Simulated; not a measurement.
The system is NiTe2 (Melonite).

```xyz
3
Lattice="3.8610 0.0000 0.0000 -1.9305 3.3437 0.0000 0.0000 0.0000 5.2970" Properties=species:S:1:pos:R:3 pbc="T T T"
Te    1.9305    1.1146    3.9727
Te    0.0000    2.2291    1.3242
Ni    0.0000    0.0000    0.0000
```

Base run:

- Program: an electronic-structure code
- Functional: PBEsol
- Potentials or basis: built-in PAW
- Cutoff: 420 eV (not typed: the program's choice for these potentials)
- k mesh: 7 × 7 × 4
- Occupations: fermi-dirac, width 0.05 eV
- Spin: collinear spin, ferromagnetic start
- Starting moments: [0.0, 0.0, 0.5] μB
- Fixed moment: 0.5 μB

Its results: pressure -3.1 GPa; site moments Te +0.06; Ni +0.25 μB; largest force 0.181 eV/Å.

**Question.** After a change of settings the same cell gave: pressure -2.1 GPa; site moments Te +0.16; Ni +0.51 μB; largest force 0.042 eV/Å. Which change was it?
A. fixed moment from 0.5 μB to 0.2 μB; moments at the start from [0.0, 0.0, 0.5] to [0.0, 0.0, 0.2]
B. fixed moment from 0.5 μB to 2 μB; moments at the start from [0.0, 0.0, 0.5] to [0.0, 0.0, 2.0]
C. fixed moment from 0.5 μB to 1.2 μB; moments at the start from [0.0, 0.0, 0.5] to [0.0, 0.0, 1.2]

**Answer.** C.

Caveats: the total moment is fixed, so each spin has its own Fermi level; a cell with one magnetic atom can't hold antiferromagnetic order, which such compounds often take; the PAW data sets come from PBE, with cores solved anew for the run's functional, which leaves a small shift of forces and pressure; the thresholds are loose for stress.

Timing: 7 timed runs behind this (PBEsol single point; inputs of 3 atoms) needed 4.8 to 7.6 s of wall time each (median 5.4 s), on 2 threads of Arm Neoverse V2. Launch command: `dft run input.yaml --threads 2 --pin off --max-ram 5632MiB --backend cpu --events-out ev --progress --plain --runs-dir out`. The hosts were shared, and the program was a development build.
